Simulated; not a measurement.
**AlHO₂ — O-17 NMR of the central transition**

Cell: an entry of the Crystallography Open Database (COD), its atoms then relaxed with PBE in this cell.

Space group Pnma (No. 62); a = 9.3690, b = 2.8281, c = 4.3540 Å.

| site | Wyckoff | site symmetry | x | y | z |
| --- | --- | --- | --- | --- | --- |
| Al | 4c | .m. | 0.8579 | 0.2500 | 0.0495 |
| H | 4c | .m. | 0.0939 | 0.2500 | 0.4180 |
| O9 | 4c | .m. | 0.1961 | 0.2500 | 0.6998 |
| O13 | 4c | .m. | 0.0551 | 0.2500 | 0.1992 |

One atom of each set is listed.

Method: Kohn–Sham DFT, PBE, plane waves and PAW, scalar-relativistic, 420 eV cutoff, Γ-centred 3×8×6 k-points, Fermi–Dirac smearing 0.02 eV.

O-17 has I = 5/2 and Q = -25.58 mb (Pyykkö 2018); at 21.1 T its Larmor frequency is ν₀ = 121.8 MHz. Only the quadrupole interaction is simulated: positions count from each site's isotropic chemical shift, and J coupling is left out, as are shift anisotropy and dipolar coupling, which fast spinning averages.

**Question.** What does the O-17 spectrum (fast magic-angle spinning) show for each site?

**Answer.** 

```json
{"site": "O9", "first shell": "3 Al at 1.86 Å; also 3 H at 1.56–2.60 Å", "C_Q (MHz)": "1.61", "η": "0.59", "P_Q (MHz)": "1.70", "δ_QIS (ppm)": "-1.17", "breadth (kHz)": "0.330"}
{"site": "O13", "first shell": "1 H at 1.02 Å, 3 Al at 1.96 Å; also 1 Al at 3.04 Å", "C_Q (MHz)": "-4.64", "η": "0.12", "P_Q (MHz)": "4.65", "δ_QIS (ppm)": "-8.75", "breadth (kHz)": "2.36"}
```

δ_QIS = −(ν_Q²/30ν₀²)[I(I+1) − 3/4](1 + η²/3) × 10⁶ ppm with ν_Q = 3|C_Q|/[2I(2I−1)]; it falls as 1/B₀² in ppm, and the breadth as 1/B₀ in kHz.

At O9 V_zz stands upright on the plane through its three neighbours (within 5°). At O13 V_zz points along its shortest bond, to H (within 3°).

At this cell the PBE pressure is 8 GPa, so with PBE the cell would grow if it were relaxed. The entry's hydrogen positions were far off; the other atoms hardly move on relaxation.

Run time: the run behind this (16 atoms in its input) needed 67 s on one thread of Arm Neoverse V2. The command was `dft run input.yaml --threads 1 --pin off --max-ram 2560MiB --backend cpu --events-out ev --progress --plain --runs-dir out`. The host was shared, and the program was a development build.
